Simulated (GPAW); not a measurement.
# BiO (R3m) in GPAW: single point with LDA

Aim: the single point of BiO with LDA.

Everything below comes from runs of GPAW 26.7.0. Logs are shortened: lines on timing, memory, paths and dates and some standing lists are left out, and cuts for length are marked. The log counts tension as positive stress, the text compression.

## Step 1: Starting point

Symmetry: R3m, No. 160, trigonal system. The conventional cell has a = 4.000 Å, b = 4.000 Å, c = 9.367 Å, α = 90.00°, β = 90.00°, γ = 120.00°. Bi (site symmetry 3m) is surrounded by 4 O at 2.41 to 2.44 Å. Around O (site symmetry 3m) lie 4 Bi at 2.41 to 2.44 Å.

The cell comes from a database or a generator and needn't be the stable form of this composition.

## Step 2: Single point, LDA

Input file run.py:

```python
from ase.dft.bandgap import bandgap
from ase.io import read, write
from ase.units import GPa
from gpaw import GPAW, PW

atoms = read('BiO.cif')

calc = GPAW(mode=PW(550),
            xc='LDA',
            kpts={'size': (7, 7, 7), 'gamma': True},
            occupations={'name': 'fermi-dirac', 'width': 0.05},
            nbands=20,
            maxiter=120,
            txt='gpaw.txt')
atoms.calc = calc
energy = atoms.get_potential_energy()
forces = atoms.get_forces()
stress = atoms.get_stress()
calc.write('gs.gpw')
write('result.traj', atoms)
print(f'Energy: {energy:.6f} eV')
print('Forces (eV/A):')
print(forces.round(4))
print('Stress (GPa):', (stress / GPa).round(3))
print('Fermi level:', round(calc.get_fermi_level(), 4), 'eV')
print(f'Gap: {bandgap(calc)[0]:.4f} eV, direct: {bandgap(calc, direct=True)[0]:.4f} eV')
```

Input file BiO.cif:

```cif
data_BiO
_cell_length_a 3.88352014
_cell_length_b 3.88352014
_cell_length_c 3.88352014
_cell_angle_alpha 61.99097445
_cell_angle_beta 61.99097445
_cell_angle_gamma 61.99097445
_space_group_name_H-M_alt 'P1'
_space_group_name_Hall 'P 1'
_space_group_IT_number 1
loop_
_space_group_symop_operation_xyz
'x,y,z'
loop_
_atom_site_label
_atom_site_type_symbol
_atom_site_symmetry_multiplicity
_atom_site_Wyckoff_symbol
_atom_site_fract_x
_atom_site_fract_y
_atom_site_fract_z
_atom_site_occupancy
Bi1 Bi 1 a 0.0072720000 0.0072720000 0.0072720000 1
O1 O 1 a 0.2677280000 0.2677280000 0.2677280000 1
```

Potentials or basis: the program's PAW data sets (release 1.2.1) made for this functional, pw.

Started as:

```sh
OMP_NUM_THREADS=1 python run.py
```

gpaw.txt:

```text
__  _  _
 | _ |_)|_||  |
 |__||  | ||/\| - 26.7.0

Input parameters:
  mode=PW(ecut=550.0),
  kpts=MonkhorstPack(size=(7, 7, 7), gamma=True),
  maxiter=120,
  nbands=20,
  occupations=Occupations(name='fermi-dirac', width=0.05),
  xc=XC(name='LDA')

Diagonalizing LCAO Hamiltonian
Converting LCAO to pw mode

             O
       Bi

Atoms  # Å, Bohr magnetons
|   | symbol |        x |        y |        z |    initial magnetic moments |
|---|--------|----------|----------|----------|-----------------------------|
| 0 |     Bi | 0.054765 | 0.032901 | 0.023626 | ( 0.0000,  0.0000,  0.0000) |
| 1 |      O | 2.016261 | 1.211276 | 0.869820 | ( 0.0000,  0.0000,  0.0000) |

Unit cell  # Å
| periodic |        x |        y |        z |  lengths |    angles |
|----------|----------|----------|----------|----------|-----------|
|      yes | 3.883520 | 0.000000 | 0.000000 | 3.883520 | 61.990974 |
|      yes | 1.823742 | 3.428658 | 0.000000 | 3.883520 | 61.990974 |
|      yes | 1.823742 | 1.095619 | 3.248894 | 3.883520 | 61.990974 |

Number of symmetries: 6
Symmetry operations  # r_c * U_cc + t_c -> r_c
|   | kind |            matrix            |
|---|------|------------------------------|
| 0 |  E   |  1, 0, 0,  0, 1, 0,  0, 0, 1 |
| 1 |  σ   |  1, 0, 0,  0, 0, 1,  0, 1, 0 |
| 2 |  σ   |  0, 1, 0,  1, 0, 0,  0, 0, 1 |
| 3 |  C3  |  0, 1, 0,  0, 0, 1,  1, 0, 0 |
| 4 |  C3  |  0, 0, 1,  1, 0, 0,  0, 1, 0 |
| 5 |  σ   |  0, 0, 1,  0, 1, 0,  1, 0, 0 |

BZ-sampling:
  Number of BZ points: 343
  Number of IBZ points: 44

  Monkhorst-Pack size: [7, 7, 7]
  Monkhorst-Pack shift: [0, 0, 0]

K-points  # in reciprocal-cell coordinates
|     |                                coordinates |     weight |
|-----|--------------------------------------------|------------|
|   0 | (  0.00000000,   0.00000000,   0.00000000) | 0.00291545 |
|   1 | (  0.14285714,   0.00000000,  -0.14285714) | 0.01749271 |
|   2 | (  0.14285714,   0.00000000,   0.00000000) | 0.01749271 |
|   3 | (  0.14285714,   0.14285714,  -0.14285714) | 0.01749271 |
|   4 | (  0.14285714,   0.14285714,   0.00000000) | 0.01749271 |
|   5 | (  0.14285714,   0.14285714,   0.14285714) | 0.00583090 |
|   6 | (  0.28571429,  -0.14285714,  -0.14285714) | 0.01749271 |
|   7 | (  0.28571429,   0.00000000,  -0.28571429) | 0.01749271 |
|   8 | (  0.28571429,   0.00000000,  -0.14285714) | 0.03498542 |
|   9 | (  0.28571429,   0.00000000,   0.00000000) | 0.01749271 |
| ... |                                            |            |
|  43 | (  0.42857143,   0.42857143,   0.42857143) | 0.00583090 |

Plane wave coefficients: 1283
Cutoff: 550.0 eV

Spin-components: 1 (collinear spins)
Bands:           20
Projectors:      11
Spin-degeneracy: 2
Datatype:        complex128

Parallelization:
  kpt:    1
  domain: 1
  band:   1

Density:
  Valence electrons: 21.0
  Components: 1
  Grid points: [24 24 24]
  Charge: 0.0  # |e|

Potential:
  Grid points: [24 24 24]

species:
  Bi:
    name:    Bismuth
    Z:       83.0
    valence: 15
    core:    68
    charge:  0.0  # [|e|]
    compensation charges:
      type: gauss
      rc: 0.38  # [Å]
      lmax: 2
    cutoffs:
      filter: 2.23  # [Å]
      core: 2.33  # [Å]
    projectors
    | kind |    occ | energy [eV] | rcut [Å] |
    |------|--------|-------------|----------|
    |   6s |  2.000 |     -14.665 |    1.286 |
    |   6p |  3.000 |      -4.777 |    1.275 |
    |   5d | 10.000 |     -27.225 |    1.349 |
    |    s |        |      12.546 |    1.286 |
    |    p |        |      22.434 |    1.275 |
    |    d |        |      -0.013 |    1.349 |

    Using partial waves for Bi as LCAO basis

  O:
    name:    Oxygen
    Z:       8.0
    valence: 6
    core:    2
    charge:  0.0  # [|e|]
    compensation charges:
      type: gauss
      rc: 0.21  # [Å]
      lmax: 2
    cutoffs:
      filter: 1.17  # [Å]
      core: 0.83  # [Å]
    projectors
    | kind |    occ | energy [eV] | rcut [Å] |
    |------|--------|-------------|----------|
    |   2s |  2.000 |     -23.752 |    0.688 |
    |   2p |  4.000 |      -9.195 |    0.598 |
    |    s |        |       3.459 |    0.688 |
    |    p |        |      18.016 |    0.598 |
    |    d |        |       0.000 |    0.619 |

    Using partial waves for O as LCAO basis

Reference energy: -586566.255743  # eV

eigensolver:
  PPCG
  Converge bands: occupied
  niter=2

density mixing:
  MSR1-Mixer
  Pratt-step length: 0.05
  Maximum mixing coefficient: 0.75
  Old densities: 10
  SVD Regularization: 0.005
  Good broyden scale: 1.0
  Trust region scale: 1.0
  Backstep threshold: 4.0
  History deletion threshold: 6.0
  Fourier metric: weight=20.0, sigma=0.015

occupation numbers:
  Fermi-Dirac:
    width: 0.0500  # eV

poisson solver:
  ecut: 4400.0  # eV

xc functional:
  name: None

convergence criteria:
- Maximum [total energy] change in last 3 cyles: 0.0005 eV / valence electron
- Maximum integral of absolute [dens]ity change: 0.0001 electrons / valence electron
- Maximum integral of absolute [eigenst]ate change: 4e-08 eV^2 / valence electron
maximum number of iterations: 120

SCF iterations
|iter     | |      energy | eigst |  dens |
|---------|-|-------------|-------|-------|
|iter:   1| |  -13.986842 | -0.37 |       |
|iter:   2| |  -13.317642 | -2.25 | -0.99 |
|iter:   3| |  -12.172353 | -1.67 | -1.06 |
|iter:   4| |  -12.135705 | -3.01 | -1.64 |
|iter:   5| |  -12.126091 | -3.38 | -1.81 |
|iter:   6| |  -12.124437 | -4.45 | -2.51 |
|iter:   7| |  -12.124554c| -5.16 | -3.05 |
|iter:   8| |  -12.124521c| -6.37 | -3.48 |
|iter:   9| |  -12.124524c| -7.25 | -4.55c|
|iter:  10| |  -12.124523c| -7.57c| -4.80c|

Converged in 10 steps
Energy contributions relative to reference atoms: (reference = -586566.255743)

Energy contributions:
  Kinetic:          20.898679
  Coulomb:         -20.345538
  Zero:             -1.401618
  External:          0.000000
  Xc:              -11.267889
  Entropy:          -0.016314
  Spinorbit:         0.000000
  ----------------------------
  Free energy:     -12.132680
  Extrapolated:    -12.124523

dipole moment: (-29.187755, -17.534644, -12.591668)  # |e|*Ang

Fermi level: 6.309
Eigenvalues  # (at kpt = [0.000, 0.000, 0.000])
| band index |      eig [eV] | occ [0-2] |
|------------|---------------|-----------|
|          0 |       -17.539 |     2.000 |
|        ... |               |           |
|          2 |       -17.520 |     2.000 |
|          3 |       -17.487 |     2.000 |
|          4 |       -17.487 |     2.000 |
|          5 |       -13.052 |     2.000 |
|          6 |        -3.877 |     2.000 |
|          7 |         1.958 |     2.000 |
|          8 |         1.958 |     2.000 |
|          9 |         2.212 |     2.000 |
|         10 |         8.344 |     0.000 |
|         11 |         8.344 |     0.000 |
|         12 |         8.652 |     0.000 |
|         13 |        11.735 |     0.000 |
|         14 |        16.305 |     0.000 |
|         15 |        16.305 |     0.000 |
|         16 |        16.710 |     0.000 |
|         17 |        18.277 |     0.000 |
|        ... |               |           |
|         19 |        18.334 |     0.000 |

No gap
No difference between direct/indirect transitions

Forces  # eV/Ang
|        x |        y |        z |
|----------|----------|----------|
|  0.01718 |  0.01032 |  0.00741 |  # Bi   0
| -0.01719 | -0.01033 | -0.00741 |  # O    1

Stress tensor  # eV/Ang^3
|         x |         y |         z |
|-----------|-----------|-----------|
|  0.060123 | -0.000136 | -0.000098 |
| -0.000136 |  0.060268 | -0.000059 |
| -0.000098 | -0.000059 |  0.060308 |

# Writing to gs.gpw (mode='')
```

Wall time 22 s (1 thread of Arm Neoverse V2, shared host); peak memory 0.16 GiB.

These settings aren't checked as converged: the numbers below hold their error.

Results:

- Free energy: -12.1327 eV
- Pressure: -9.7 GPa
- Largest force: 0.021 eV/Å
- Band gap on the k mesh: none (metal or under the smearing width)

Caveat: the cutoff is short for stress and forces, so pressures can be off by a GPa or more; spin-orbit coupling is left out, which moves the levels of the heavy elements; an odd number of electrons without spin polarisation forces a metal; a magnetic or distorted state may lie lower.
